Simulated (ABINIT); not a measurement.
The system is BaSi2.

```
CELL_PARAMETERS angstrom
4.06203 0.00000 0.00000
-2.03101 3.51782 0.00000
0.00000 0.00000 5.40911
ATOMIC_POSITIONS crystal
Ba 0.00000 0.00000 0.00000
Si 0.33333 0.66667 0.43576
Si 0.66667 0.33333 0.56424
```

The cell is a database's computed one.

Base run:

```yaml
Program: ABINIT 10.8.3 (patched build)
Functional: LDA-PZ
Potentials_or_basis: JTH PAW LDA v2.0
Cutoff: 408 eV
k_mesh: 8 × 8 × 5
Occupations: fermi-dirac, width 0.05 eV
Spin: no spin polarisation
```

Its results: band gap on the k mesh none (metal or under the smearing width); pressure -3.3 GPa; largest force 0.054 eV/Å.

Task: The run is repeated on the same cell with these changes: functional from LDA-PZ to SOGGA; potentials or basis from JTH PAW LDA v2.0 to JTH PAW PBE v2.0. What comes out?

Result: Band gap on the k mesh none (metal or under the smearing width); pressure -2.8 GPa; largest force 0.016 eV/Å.

Caveats: this set's barium file shifts pressures by 1.5 GPa and gaps by 0.1 eV against other sets; spin-orbit coupling is left out, which moves the levels of the heavy elements; the PAW data sets were made with another functional, which shifts forces and pressure a little (some runs).

Wall-clock times with 3 atoms in the input: LDA-PZ band structure, 50 s; SOGGA band structure, 77 s. They ran on one thread of Arm Neoverse V2. Launch command: `abinit run.abi > log 2>&1`. Each time covers all that its run computed. The hosts were shared, so the times are rough.
